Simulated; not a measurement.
A 9-atom cell of Cs2GeF6 started from a crystallographic database at its r2SCAN geometry, run in a plane-wave code at 2 levels of theory. No spin polarisation and no zero-point or thermal motion.

The HSE06 input:
```yaml
crystal:
  lattice:
    - [0.0, 4.4897041095, 4.4897041095]
    - [4.4897041095, 0.0, 4.4897041095]
    - [4.4897041095, 4.4897041095, 0.0]
  atoms:
    - { symbol: Cs, position: [0.25, 0.25, 0.25] }
    - { symbol: Cs, position: [0.75, 0.75, 0.75] }
    - { symbol: Ge, position: [0.0, 0.0, 0.0] }
    - { symbol: F, position: [0.7987274757, 0.2012725243, 0.2012725243] }
    - { symbol: F, position: [0.2012725243, 0.7987274757, 0.2012725243] }
    - { symbol: F, position: [0.2012725243, 0.7987274757, 0.7987274757] }
    - { symbol: F, position: [0.7987274757, 0.2012725243, 0.7987274757] }
    - { symbol: F, position: [0.2012725243, 0.2012725243, 0.7987274757] }
    - { symbol: F, position: [0.7987274757, 0.7987274757, 0.2012725243] }
kpoints:
  mp_grid: { grid: [4, 4, 4] }
  band_path:
    path:
      - [0.0, 0.0, 0.0]
      - [0.5, 0.0, 0.5]
      - [0.625, 0.25, 0.625]
      - [0.375, 0.375, 0.75]
      - [0.5, 0.5, 0.5]
      - [0.5, 0.25, 0.75]
    npoints: 1
hamiltonian:
  xc: hse06
scf:
  occupations: { method: fixed }
  n_extra_bands: 6
output:
  forces: true
  stress: true
  eigenvalues: true
  write_density: true
  write_potential: true
  elf: true
  volumetric_format: npy
```

Main results, then, where recorded, the levels near the gap in eV from the Fermi energy (columns number the bands from 0), one row a point of the path (Γ, X, U, K, L, W):
```
Crystal: 9 atoms, lattice volume = 181.002 Å³
Symmetry: 48 space group operations
Space group: Fm-3m (ITA 225)
```
```
Basis set: ecut = 420 eV, 3527 PW (Γ)
k-points: 8 of 64
Exchange kernel: α = 0.2500, screened, ω = 0.2079 Å⁻¹, Wigner–Seitz truncation, v(0) = 1046.8074 eV·Å³, q-mesh 4×4×4
hybrid outer 1: dexx = +2.706e-2 eV, tail = 1.02e-4 eV
hybrid outer 2: dexx = +1.205e-6 eV, tail = 3.22e-8 eV, Δε = 7.98e-3 eV, ΔF = 1.49e-2 eV/Å
hybrid outer 3: dexx = +7.939e-10 eV, tail = 1.31e-9 eV, Δε = 5.12e-5 eV, ΔF = 2.58e-4 eV/Å
hybrid SCF converged: 3 outer / 13 inner (+2 warm-up)
Free energy (F): -20504.782649 eV
Fermi energy:    -0.955650 eV
--- Forces (eV/Å), atoms counted from 1 ---
  atom   1  Cs      0.00000      0.00000      0.00000
  atom   2  Cs      0.00000      0.00000      0.00000
  atom   3  Ge      0.00000      0.00000      0.00000
  atom   4  F     -0.09541      0.00000      0.00000
  atom   5  F       0.00000    -0.09541      0.00000
  atom   6  F       0.09541      0.00000      0.00000
  atom   7  F       0.00000      0.09541      0.00000
  atom   8  F       0.00000      0.00000    -0.09541
  atom   9  F       0.00000      0.00000      0.09541
--- Stress (GPa, compression-positive) ---
        0.544476       0.000000       0.000000
        0.000000       0.544476       0.000000
        0.000000       0.000000       0.544476
  P = ⅓ Tr σ = 0.5445 GPa (5.445 kbar)
```
```tsv
band_34	band_35	band_36	band_37	band_38	band_39
0.000	0.000	0.000	8.748	11.052	11.052
-0.047	-0.047	-0.006	10.484	11.314	11.391
-0.044	-0.041	-0.006	10.479	11.393	11.772
-0.044	-0.041	-0.006	10.479	11.393	11.772
-0.043	-0.012	-0.012	10.162	11.000	12.350
-0.057	-0.018	-0.018	10.515	11.476	11.791
```

HSE06 gives a direct gap of 8.75 eV at Γ.

PBE0. Against the first input these blocks differ (the band path and keys that only write files left aside):
```yaml
hamiltonian:
  xc: pbe0
```

```
Basis set: ecut = 420 eV, 3527 PW (Γ)
k-points: 8 of 64
Exchange kernel: α = 0.2500, full range, Wigner–Seitz truncation, v(0) = 17748.1963 eV·Å³, q-mesh 4×4×4
hybrid outer 1: dexx = +3.356e-2 eV, tail = 1.20e-4 eV
hybrid outer 2: dexx = +1.950e-6 eV, tail = 5.77e-8 eV, Δε = 7.33e-3 eV, ΔF = 1.38e-2 eV/Å
hybrid outer 3: dexx = +9.646e-10 eV, tail = 7.88e-10 eV, Δε = 8.85e-5 eV, ΔF = 1.96e-4 eV/Å
hybrid SCF converged: 3 outer / 12 inner (+2 warm-up)
Free energy (F): -20503.461524 eV
Fermi energy:    -1.368671 eV
--- Forces (eV/Å), atoms counted from 1 ---
  atom   1  Cs      0.00000      0.00000      0.00000
  atom   2  Cs      0.00000      0.00000      0.00000
  atom   3  Ge      0.00000      0.00000      0.00000
  atom   4  F     -0.09186      0.00000      0.00000
  atom   5  F       0.00000    -0.09186      0.00000
  atom   6  F       0.09186      0.00000      0.00000
  atom   7  F       0.00000      0.09186      0.00000
  atom   8  F       0.00000      0.00000    -0.09186
  atom   9  F       0.00000      0.00000      0.09186
--- Stress (GPa, compression-positive) ---
        0.514256       0.000000       0.000000
        0.000000       0.514256       0.000000
        0.000000       0.000000       0.514256
  P = ⅓ Tr σ = 0.5143 GPa (5.143 kbar)
```
```tsv
band_34	band_35	band_36	band_37	band_38	band_39
0.000	0.000	0.000	9.521	11.834	11.834
-0.047	-0.047	-0.007	11.270	12.100	12.176
-0.044	-0.041	-0.006	11.266	12.179	12.558
-0.044	-0.041	-0.006	11.266	12.179	12.558
-0.043	-0.012	-0.012	10.946	11.784	13.140
-0.058	-0.018	-0.018	11.302	12.263	12.578
```

The PBE0 gap is direct at Γ: 9.52 eV. With the atoms held, the mean pressure is +0.5 GPa (compression positive). The stress of a hybrid is loosely converged here.

Totals of different functionals can't be compared.

Spin-orbit coupling is left out.

The meshes of the hybrids are coarse, so their gaps aren't converged to the digits shown.

For some runs the program warns that the potential is rough where the density is thin, which bears on empty states near the vacuum.

Wall-clock times with 9 atoms in the input: PBE band structure, 6.6 s on 2 threads; PBE relaxation, 10 s on 2 threads; r2SCAN relaxation, 17 s on 2 threads; PBE0 single point, 46 s on one NVIDIA H100 GPU, with 2 threads; HSE06 single point, 49 s on one NVIDIA H100 GPU, with 2 threads. They ran on 2 threads of AMD EPYC 7R13 (Zen 3), plus one NVIDIA H100 GPU for 2 of the runs. Each time covers all that its run computed. The hosts were shared, so the times are rough. The program was a development build.
